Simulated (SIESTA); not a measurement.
AlAs:

```xyz
2
Lattice="0.0000 2.8304 2.8304 2.8304 0.0000 2.8304 2.8304 2.8304 0.0000" Properties=species:S:1:pos:R:3 pbc="T T T"
As    4.2456    4.2456    4.2456
Al    0.0000    0.0000    0.0000
```

Base run:

```yaml
Program: SIESTA 5.4.2
Functional: BLYP
Potentials_or_basis: PseudoDojo 0.4 standard (PBE files)
Basis: DZP (energy shift 0.003 Ry; two zetas on semicore shells)
Grid_cutoff: 500 Ry
Energy_shift: 0.003 Ry
k_mesh: 8 × 8 × 8
Occupations: fermi-dirac, width 0.05 eV
Spin: no spin polarisation
```

Its results: band gap on the k mesh 1.88 eV, indirect (least direct gap 2.40 eV); pressure 6.0 GPa.

Q: The run is repeated on the same cell with these changes: functional from BLYP to vdW-DF-cx. What comes out?

A: Band gap on the k mesh 1.55 eV, indirect (least direct gap 2.29 eV); pressure 2.3 GPa.

Caveats: the potentials were made for another functional, which shifts forces and pressure; the basis of atomic orbitals isn't converged, which shifts pressures, moduli and gaps.

Wall times with 2 atoms in the input: BLYP band structure, 27 s; vdW-DF-cx band structure, 37 s. They ran on one thread of AMD EPYC 9R45 (Zen 5). Launch command: `siesta AlAs.fdf > AlAs.out 2>&1`. The times give a sense of scale, and aren't a controlled comparison. The hosts were shared with other jobs, which can slow a run.
